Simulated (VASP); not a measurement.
# TiNi (Pm-3m) in VASP: notebook, part 2 of 2

VASP 6.6.1. The steps go on from the part before.

## (4) Relaxation of cell and atoms, revPBE+U, collinear spin, ferromagnetic start

Contents of run.py:

```python
from ase.calculators.vasp import Vasp
from ase.filters import FrechetCellFilter
from ase.io import read
from ase.optimize import BFGSLineSearch

atoms = read('POSCAR')
atoms.set_initial_magnetic_moments([1.0, 1.0])
calc = Vasp(
    directory='calc',
    xc='revpbe',
    pp='PBE',
    setups='recommended',
    prec='Accurate',
    encut=600,
    ediff=1e-07,
    ismear=-1,
    sigma=0.1,
    lreal=False,
    lasph=True,
    nelm=120,
    algo='Normal',
    isif=2,
    lwave=False,
    lcharg=False,
    ispin=2,
    lorbit=11,
    lmaxmix=4,
    ldautype=1,
    ldauprint=1,
    ldau_luj={'Ni': {'L': 2, 'U': 6.2, 'J': 0.5}, 'Ti': {'L': 2, 'U': 3, 'J': 0.5}},
    kpts=[9, 9, 9],
    gamma=True,
)
atoms.calc = calc
opt = BFGSLineSearch(FrechetCellFilter(atoms), trajectory='relax.traj')
converged = opt.run(fmax=0.01, steps=40)
print('converged:', converged)

print('energy (eV):', atoms.get_potential_energy())
print('free energy (eV):', atoms.get_potential_energy(force_consistent=True))
print('forces (eV/A):')
print(atoms.get_forces())
print('stress (eV/A^3, Voigt):', atoms.get_stress())
print('Fermi level (eV):', calc.get_fermi_level())
print('moment (muB):', atoms.get_magnetic_moment())
print('site moments (muB):', atoms.get_magnetic_moments())
print('cell (A, degrees):', atoms.cell.cellpar())
print('volume (A^3):', atoms.get_volume())
print('scaled positions:')
print(atoms.get_scaled_positions())
```

Contents of POSCAR:

```
TiNi
1.0
    2.9880661300      0.0000000000      0.0000000000
    0.0000000000      2.9880661300      0.0000000000
    0.0000000000      0.0000000000      2.9880661300
Ni Ti
1 1
Direct
    0.0000000000      0.0000000000      0.0000000000
    0.5000000000      0.5000000000      0.5000000000
```

Launch:

```sh
$ python run.py
```

It took 15 min on 1 thread of AMD EPYC 7R13 (Zen 3), shared host; peak memory 0.14 GiB.

Results (log left out):

| Property | Result |
| --- | --- |
| Free energy | -7.8469 eV |
| Relaxed volume | 13.84 Å³/atom |
| Relaxed cell | a = 3.025 Å, b = 3.025 Å, c = 3.025 Å, α = 90.00°, β = 90.00°, γ = 90.00° |
| Space group after relaxing (to 0.05 Å) | Pm-3m (No. 221) |
| Energy gained by relaxing | 8.2 meV/atom |
| Ionic steps | 3 |
| Pressure after relaxing | 0.0 GPa |
| Band gap on the k mesh | none (metal or under the smearing width) |
| Net moment | 0.00 μB per cell |
| Valence electrons inside the program's atomic spheres | Ni 9.59; Ti 10.09 |

The path:
```
step  energy change (eV)  largest force (eV/Å)  pressure (GPa)  volume (Å³)
   1              0.0000                0.0000            5.75        26.68
   2             -0.0155                0.0000           -1.21        27.90
   3             -0.0165                0.0000            0.00        27.68
```

Final structure:
```cif
data_structure
_symmetry_space_group_name_H-M 'P 1'
_symmetry_Int_Tables_number 1
_cell_length_a 3.0249
_cell_length_b 3.0249
_cell_length_c 3.0249
_cell_angle_alpha 90.000
_cell_angle_beta 90.000
_cell_angle_gamma 90.000
_cell_volume 27.68
loop_
_atom_site_label
_atom_site_type_symbol
_atom_site_fract_x
_atom_site_fract_y
_atom_site_fract_z
_atom_site_occupancy
Ni1 Ni 0.00000 0.00000 0.00000 1
Ti1 Ti 0.50000 0.50000 0.50000 1
```

Levels at points of the mesh, in eV from the Fermi level:
Spin up:
```csv
k point,band 7,band 8,band 9,band 10,band 11,band 12,band 13,band 14,band 15,band 16
"(0.00, 0.00, 0.00)",-4.06,-2.38,-2.38,-2.38,0.41,0.41,2.45,2.45,2.45,8.67
```
Spin down:
| k point | band 9 | band 10 | band 11 | band 12 | band 13 | band 14 |
| --- | --- | --- | --- | --- | --- | --- |
| (0.00, 0.00, 0.00) | -2.38 | -2.38 | 0.41 | 0.41 | 2.45 | 2.45 |

Eigenvalues of the final occupation matrices:
```
    site  spin  trace               eigenvalues
site 1 d     1   4.33  0.87 0.87 0.87 0.87 0.87
site 1 d     2   4.33  0.87 0.87 0.87 0.87 0.87
site 2 d     1   0.86  0.14 0.14 0.20 0.20 0.20
site 2 d     2   0.86  0.14 0.14 0.20 0.20 0.20
```

Caveat: the PAW data sets were made with another functional, which shifts forces and pressure a little; the U is typed as a test and isn't derived for this compound. The state reached can hang on the start; a lower one may exist.

## (5) Single point, SCAN+U, collinear spin, random start (volume scaled by 0.8)

Contents of run.py:

```python
from ase.calculators.vasp import Vasp
from ase.dft.bandgap import bandgap
from ase.io import read

atoms = read('TiNi.cif')
atoms.set_initial_magnetic_moments([0.67, 1.01])
calc = Vasp(
    directory='calc',
    xc='scan',
    pp='PBE',
    setups='materialsproject',
    prec='Accurate',
    encut=520,
    ediff=1e-06,
    ismear=1,
    sigma=0.2,
    lreal=False,
    lasph=True,
    nelm=150,
    algo='Normal',
    isif=2,
    lwave=False,
    lcharg=False,
    ispin=2,
    lorbit=11,
    lmaxmix=4,
    ldautype=1,
    ldauprint=1,
    lmixtau=True,
    ldau_luj={'Ni': {'L': 2, 'U': 4, 'J': 1.0}, 'Ti': {'L': 2, 'U': 4, 'J': 1.0}},
    kpts=[9, 9, 9],
    gamma=True,
    nbands=24,
)
atoms.calc = calc

print('energy (eV):', atoms.get_potential_energy())
print('free energy (eV):', atoms.get_potential_energy(force_consistent=True))
print('forces (eV/A):')
print(atoms.get_forces())
print('stress (eV/A^3, Voigt):', atoms.get_stress())
print('Fermi level (eV):', calc.get_fermi_level())
print('moment (muB):', atoms.get_magnetic_moment())
print('site moments (muB):', atoms.get_magnetic_moments())
gap, top, bottom = bandgap(calc)
print('band gap (eV):', gap, 'from (spin, k, band)', top, 'to', bottom)
```

Contents of TiNi.cif:

```cif
data_TiNi
_cell_length_a 2.77387488
_cell_length_b 2.77387488
_cell_length_c 2.77387488
_cell_angle_alpha 90.00000000
_cell_angle_beta 90.00000000
_cell_angle_gamma 90.00000000
_space_group_name_H-M_alt 'P1'
_space_group_name_Hall 'P 1'
_space_group_IT_number 1
loop_
_space_group_symop_operation_xyz
'x,y,z'
loop_
_atom_site_label
_atom_site_type_symbol
_atom_site_symmetry_multiplicity
_atom_site_Wyckoff_symbol
_atom_site_fract_x
_atom_site_fract_y
_atom_site_fract_z
_atom_site_occupancy
Ni1 Ni 1 a 0.0000000000 0.0000000000 0.0000000000 1
Ti1 Ti 1 a 0.5000000000 0.5000000000 0.5000000000 1
```

Potentials or basis: VASP PAW PBE potentials, release 64 (Ni_pv, Ti_pv).

Launch:

```sh
$ python run.py
```

Wall time 4.4 min (1 thread of AMD EPYC 7R13 (Zen 3), shared host); peak memory 0.14 GiB.

It converged, with:

| Property | Result |
| --- | --- |
| Free energy | -27.3954 eV |
| Pressure | 66.8 GPa |
| Band gap on the k mesh | none (metal or under the smearing width) |
| Net moment | 0.82 μB per cell |
| Site moments | Ni +0.19; Ti +0.55 μB |
| Valence electrons inside the program's atomic spheres | Ni 15.06; Ti 9.01 |

Levels at points of the mesh, in eV from the Fermi level:
Spin up:
```
           k point  band 10  band 11  band 12  band 13  band 14  band 15  band 16  band 17
(0.00, 0.00, 0.00)    -2.84    -2.84    -2.84     0.16     0.16     3.67     3.67     3.67
```
Spin down:
| k point | band 9 | band 10 | band 11 | band 12 | band 13 | band 14 | band 15 | band 16 |
| --- | --- | --- | --- | --- | --- | --- | --- | --- |
| (0.00, 0.00, 0.00) | -4.99 | -2.89 | -2.89 | -2.89 | 1.69 | 1.69 | 4.09 | 4.09 |

Eigenvalues of the final occupation matrices:
```tsv
site	spin	trace	eigenvalues
site 1 d	1	4.20	0.82 0.82 0.82 0.86 0.86
site 1 d	2	4.03	0.76 0.76 0.84 0.84 0.84
site 2 d	1	1.32	0.25 0.25 0.25 0.28 0.28
site 2 d	2	0.81	0.10 0.10 0.21 0.21 0.21
```

Caveat: the PAW data sets were made with another functional, which shifts forces and pressure a little; the U is typed as a test and isn't derived for this compound.

## (6) Band structure, PBE+D3+U, collinear spin, antiferromagnetic start (atoms moved at random, drawn with an rms of 0.05 Å)

Contents of POSCAR:

```
TiNi
1.0
    2.9880661300      0.0000000000      0.0000000000
    0.0000000000      2.9880661300      0.0000000000
    0.0000000000      0.0000000000      2.9880661300
Ni Ti
1 1
Direct
    0.0026170000      0.0325370000     -0.0164770000
    0.5042250000      0.5012660000      0.5140770000
```

Contents of INCAR.step1:

```
SYSTEM = TiNi
ALGO = Normal
EDIFF = 1E-7
ENCUT = 520
GGA = PE
ISIF = 2
ISMEAR = 1
ISPIN = 2
IVDW = 11
LASPH = .True.
LCHARG = .True.
LDAU = .True.
LDAUJ = 0 0
LDAUL = 2 2
LDAUPRINT = 1
LDAUTYPE = 2
LDAUU = 5 4
LMAXMIX = 4
LORBIT = 11
LREAL = .False.
LWAVE = .False.
MAGMOM = 1 -1
NBANDS = 22
NELM = 150
PREC = Accurate
SIGMA = 0.2
```

Contents of KPOINTS.step1:

```
k-points
0
Gamma
  9 9 9
  0 0 0
```

Contents of INCAR.step2:

```
SYSTEM = TiNi
ALGO = Normal
EDIFF = 1E-7
ENCUT = 520
GGA = PE
ICHARG = 11
ISIF = 2
ISMEAR = 0
ISPIN = 2
IVDW = 11
LASPH = .True.
LCHARG = .False.
LDAU = .True.
LDAUJ = 0 0
LDAUL = 2 2
LDAUPRINT = 1
LDAUTYPE = 2
LDAUU = 5 4
LMAXMIX = 4
LORBIT = 11
LREAL = .False.
LWAVE = .False.
MAGMOM = 1 -1
NBANDS = 22
NELM = 150
PREC = Accurate
SIGMA = 0.05
```

Contents of KPOINTS.step2:

```
path GXMGRX,MR
10
line-mode
reciprocal
 0.0000000000  0.0000000000  0.0000000000  G
 0.0000000000  0.5000000000  0.0000000000  X

 0.0000000000  0.5000000000  0.0000000000  X
 0.5000000000  0.5000000000  0.0000000000  M

 0.5000000000  0.5000000000  0.0000000000  M
 0.0000000000  0.0000000000  0.0000000000  G

 0.0000000000  0.0000000000  0.0000000000  G
 0.5000000000  0.5000000000  0.5000000000  R

 0.5000000000  0.5000000000  0.5000000000  R
 0.0000000000  0.5000000000  0.0000000000  X

 0.5000000000  0.5000000000  0.0000000000  M
 0.5000000000  0.5000000000  0.5000000000  R
```

Potentials or basis: VASP PAW PBE potentials, release 64 (Ni, Ti_sv).

Launch:

```sh
$ cat potpaw_PBE.64/Ni/POTCAR potpaw_PBE.64/Ti_sv/POTCAR > POTCAR
$ cp INCAR.step1 INCAR
$ cp KPOINTS.step1 KPOINTS
$ mpirun -np 1 vasp_std > vasp.out
$ cp INCAR.step2 INCAR
$ cp KPOINTS.step2 KPOINTS
$ mpirun -np 1 vasp_std > vasp.out
```

OUTCAR:

```text
SYSTEM = TiNi
   EDIFF = 1E-7
   ENCUT = 520
   GGA = PE
   ICHARG = 11
   ISIF = 2
   ISMEAR = 0
   ISPIN = 2
   IVDW = 11
   LASPH = .True.
   LORBIT = 11
   LREAL = .False.
   NELM = 150
   PREC = Accurate
 IVDW          = 11

 ion  position               nearest neighbor table
   1  0.003  0.033  0.984-   2 2.48   2 2.49   2 2.59   2 2.59   2 2.59   2 2.60   2 2.69   2 2.70

   2  0.504  0.501  0.514-   1 2.48   1 2.49   1 2.59   1 2.59   1 2.59   1 2.60   1 2.69   1 2.70

  LATTYP: Found a simple cubic cell.
 ALAT       =     2.9880661300

  Lattice vectors:

 A1 = (   2.9880661300,   0.0000000000,   0.0000000000)
 A2 = (   0.0000000000,   2.9880661300,   0.0000000000)
 A3 = (   0.0000000000,   0.0000000000,   2.9880661300)

Analysis of symmetry for initial positions (statically):
=====================================================================
 Subroutine PRICEL returns:
 Original cell was already a primitive cell.

 Routine SETGRP: Setting up the symmetry group for a
 simple cubic supercell.

 Subroutine GETGRP returns: Found  1 space group operations
 (whereof  1 operations were pure point group operations)
 out of a pool of 48 trial point group operations.

The static configuration has the point symmetry C_1 .

Analysis of symmetry for dynamics (positions and initial velocities):
=====================================================================
 Subroutine PRICEL returns:
 Original cell was already a primitive cell.

 Routine SETGRP: Setting up the symmetry group for a
 simple cubic supercell.

 Subroutine GETGRP returns: Found  1 space group operations
 (whereof  1 operations were pure point group operations)
 out of a pool of 48 trial point group operations.

[... 215 lines left out ...]
  ---------------------------------------------------
  ext. energy  EPLUGINS =         0.00000000
  ---------------------------------------------------
  free energy    TOTEN  =       190.72381911 eV

  energy without entropy =      190.72621618  energy(sigma->0) =      190.72501764

 number of electron      21.9999998 magnetization      -0.0000680

 Free energy of the ion-electron system (eV)
  ---------------------------------------------------
  ext. energy  EPLUGINS =         0.00000000
  ---------------------------------------------------
  free energy    TOTEN  =        -8.40599815 eV

  energy without entropy =       -8.40439562  energy(sigma->0) =       -8.40519688

 E-fermi :   9.6401     XC(G=0): -12.4765

 val. band max:        9.6322483311   @ k =   0.0000   0.3333   0.0000
 cond. band min:       9.7518683307   @ k =   0.0000   0.3333   0.0000
 fundamental gap:      0.1196199995
 Fermi energy:         9.6400973116

 spin component 1

 k-point     1 :       0.0000    0.0000    0.0000
  band No.  band energies     occupation
      1     -48.7743      1.00000
      2     -24.8191      1.00000
      3     -24.8175      1.00000
      4     -24.8154      1.00000
      5       1.8794      1.00000
      6       5.4830      1.00000
[... 1193 lines left out ...]
     21      26.7770      0.00000
     22      29.2452      0.00000

 [... further k-points ...]

------------------------ aborting loop because EDIFF is reached ----------------------------------------

 Edisp (eV)   -0.88733

 E8    (eV) :    -0.5206

  FORCE on cell =-STRESS in cart. coord.  units (eV):
  Direction    XX          YY          ZZ          XY          YZ          ZX
  --------------------------------------------------------------------------------------
  -------------------------------------------------------------------------------------
  Total       3.70963    12.92334     4.01720     1.15319     0.38410     0.57861
  in kB     222.77700   776.09457   241.24811    69.25326    23.06682    34.74779
  external pressure =      413.37 kB  Pullay stress =        0.00 kB

 VOLUME and BASIS-vectors are now :
 -----------------------------------------------------------------------------
  energy-cutoff  :      520.00
  volume of cell :       26.68
      direct lattice vectors                 reciprocal lattice vectors
     2.988066130  0.000000000  0.000000000     0.334664615  0.000000000  0.000000000
     0.000000000  2.988066130  0.000000000     0.000000000  0.334664615  0.000000000
     0.000000000  0.000000000  2.988066130     0.000000000  0.000000000  0.334664615

 POSITION                                       TOTAL-FORCE (eV/Angst)
 -----------------------------------------------------------------------------------
      0.00782      0.09722      2.93883        -0.039342     -0.516797      0.842114
      1.50666      1.49782      1.53610         0.039342      0.516797     -0.842114
 -----------------------------------------------------------------------------------
    total drift:                                0.000924     -0.005781      0.002072

  FREE ENERGIE OF THE ION-ELECTRON SYSTEM (eV)
  ---------------------------------------------------
  free  energy   TOTEN  =        -9.2933323584 eV

  energy  without entropy=       -9.2917298256  energy(sigma->0) =       -9.29253109

 total charge

# of ion       s       p       d       tot
------------------------------------------
    1        0.522   0.442   8.709   9.673
    2        2.241   6.131   1.797  10.170
--------------------------------------------------
tot          2.763   6.573  10.507  19.843

 magnetization (x)

# of ion       s       p       d       tot
------------------------------------------
    1        0.000  -0.000   0.000   0.000
    2       -0.000  -0.000  -0.000  -0.000
--------------------------------------------------
tot          0.000  -0.000  -0.000  -0.000
```

OSZICAR.step1:

```text
N       E                     dE             d eps       ncg     rms          rms(c)
DAV:   1     0.188825368991E+03    0.18883E+03   -0.10469E+04 33108   0.132E+03
DAV:   2     0.701679474238E+01   -0.18181E+03   -0.17401E+03 32468   0.322E+02
DAV:   3    -0.100415463074E+02   -0.17058E+02   -0.16665E+02 48764   0.970E+01
[... 20 lines left out ...]
DAV:  24    -0.785648347449E+01   -0.30457E-05   -0.46573E-06 36320   0.152E-02    0.791E-03
DAV:  25    -0.785648416229E+01   -0.68780E-06   -0.25347E-06 43082   0.930E-03    0.341E-03
DAV:  26    -0.785648446450E+01   -0.30221E-06   -0.77964E-07 35068   0.636E-03    0.149E-03
DAV:  27    -0.785648467005E+01   -0.20555E-06   -0.15696E-06 38064   0.655E-03    0.185E-03
DAV:  28    -0.785648473473E+01   -0.64682E-07   -0.60128E-07 28294   0.452E-03
   1 F= -.87438189E+01 E0= -.87406304E+01  d E =-.956577E-02  mag=    -0.0001
```

Run time: 4.5 min. Hardware: 1 thread of Intel Xeon 6975P-C (Granite Rapids), shared host; peak memory 0.41 GiB.

What came out:

```
Band gap along the path    : none (metal or under the smearing width)
Net moment                 : 0.00 μB per cell
Dispersion energy per atom : -0.444 eV
```

Levels at the corners of the path, in eV from the Fermi level:
Spin up:
```csv
point,band 8,band 9,band 10,band 11,band 12,band 13,band 14,band 15
Γ,-2.51,-2.44,-2.44,0.48,0.54,2.53,2.53,2.53
X,-2.64,-2.64,-2.23,-0.91,-0.34,0.71,0.74,2.25
X,-2.64,-2.64,-2.23,-0.91,-0.34,0.71,0.74,2.25
M,-3.18,-1.78,-0.99,0.36,0.44,1.07,2.17,2.19
M,-3.18,-1.78,-0.99,0.36,0.44,1.07,2.17,2.19
Γ,-2.51,-2.44,-2.44,0.48,0.54,2.53,2.53,2.53
Γ,-2.51,-2.44,-2.44,0.48,0.54,2.53,2.53,2.53
R,-2.00,-2.00,-1.98,-1.76,-1.76,3.45,3.47,6.56
R,-2.00,-2.00,-1.98,-1.76,-1.76,3.45,3.47,6.56
X,-2.64,-2.64,-2.23,-0.91,-0.34,0.71,0.74,2.25
M,-3.18,-1.78,-0.99,0.36,0.44,1.07,2.17,2.19
R,-2.00,-2.00,-1.98,-1.76,-1.76,3.45,3.47,6.56
```
Spin down:
```csv
point,band 8,band 9,band 10,band 11,band 12,band 13,band 14,band 15
Γ,-2.51,-2.44,-2.44,0.47,0.54,2.53,2.53,2.53
X,-2.64,-2.64,-2.23,-0.91,-0.34,0.71,0.74,2.25
X,-2.64,-2.64,-2.23,-0.91,-0.34,0.71,0.74,2.25
M,-3.18,-1.78,-0.99,0.36,0.44,1.07,2.17,2.19
M,-3.18,-1.78,-0.99,0.36,0.44,1.07,2.17,2.19
Γ,-2.51,-2.44,-2.44,0.47,0.54,2.53,2.53,2.53
Γ,-2.51,-2.44,-2.44,0.47,0.54,2.53,2.53,2.53
R,-2.00,-2.00,-1.98,-1.76,-1.76,3.45,3.47,6.56
R,-2.00,-2.00,-1.98,-1.76,-1.76,3.45,3.47,6.56
X,-2.64,-2.64,-2.23,-0.91,-0.34,0.71,0.74,2.25
M,-3.18,-1.78,-0.99,0.36,0.44,1.07,2.17,2.19
R,-2.00,-2.00,-1.98,-1.76,-1.76,3.45,3.47,6.56
```

Caveat: the log is that of the step along the path at fixed density, whose energy, stress, charges and moments have no meaning; pairwise dispersion overbinds metals, which lowers pressure and volume; the U is typed as a test and isn't derived for this compound. The state reached can hang on the start; a lower one may exist.

## (7) For comparison

An earlier run on the cell as given: functional PBE; potentials or basis VASP PAW PBE potentials, release 64 (Ni, Ti_sv); cutoff 520 eV; k mesh 9 × 9 × 9; occupations fermi-dirac, width 0.05 eV; collinear spin, ferromagnetic start; starting moments [1.0, 1.0] μB.

* Pressure: 3.6 GPa
* Band gap on the k mesh: none (metal or under the smearing width)
* Net moment: 0.00 μB per cell
* Valence electrons inside the program's atomic spheres: Ni 9.38; Ti 10.27

## (8) Summary

| task | level | potentials or basis | spin | U | cell | k mesh | cutoff (eV) | smearing | LDAUTYPE | hund's J | optimiser | gap on the mesh (eV) | pressure (GPa) | moment (μB) |
| --- | --- | --- | --- | --- | --- | --- | --- | --- | --- | --- | --- | --- | --- | --- |
| phonons | PBE+TS+U | VASP PAW PBE potentials, release 54 (Ni, Ti_sv) | collinear, ferromagnetic start | Ni d U = 6.2 eV, Ti d U = 2 eV | relaxed | 7 × 7 × 7 | 600 | gaussian 0.05 eV | - | - | - | - | - | 0.25 |
| core levels | vdW-DF | VASP PAW PBE potentials, release 64 (Ni, Ti_sv) | collinear, antiferromagnetic start | - | as given | 9 × 9 × 9 | 520 | tetrahedron | - | - | - | none | 8.9 | 0.00 |
| relaxation of cell and atoms | revPBE+U | VASP PAW PBE potentials, release 64 (Ni, Ti_sv) | collinear, ferromagnetic start | Ni d U = 6.2 eV, J = 0.5 eV, Ti d U = 3 eV, J = 0.5 eV | relaxed | 9 × 9 × 9 | 600 | fermi-dirac 0.1 eV | 1 | 0.5 | BFGSLineSearch | none | 0.0 | 0.00 |
| single point | SCAN+U | VASP PAW PBE potentials, release 64 (Ni_pv, Ti_pv) | collinear, random start | Ni d U = 4 eV, J = 1.0 eV, Ti d U = 4 eV, J = 1.0 eV | volume scaled by 0.8 | 9 × 9 × 9 | 520 | methfessel-paxton 0.2 eV | 1 | 1 | - | none | 66.8 | 0.82 |
| band structure | PBE+D3+U | VASP PAW PBE potentials, release 64 (Ni, Ti_sv) | collinear, antiferromagnetic start | Ni d U = 5 eV, Ti d U = 4 eV | atoms moved at random, drawn with an rms of 0.05 Å | 9 × 9 × 9 | 520 | methfessel-paxton 0.2 eV | - | - | - | - | - | 0.00 |
| single point | PBE | VASP PAW PBE potentials, release 64 (Ni, Ti_sv) | collinear, ferromagnetic start | - | as given | 9 × 9 × 9 | 520 | fermi-dirac 0.05 eV | - | - | - | none | 3.6 | 0.00 |

Caveats: the U is typed as a test and isn't derived for this compound (some runs); the PAW data sets were made with another functional, which shifts forces and pressure a little (some runs); tetrahedron occupations give inexact forces and stress in metals (some runs); pairwise dispersion overbinds metals, which lowers pressure and volume (some runs).

Absolute energies hang on the potentials; compare differences alone.
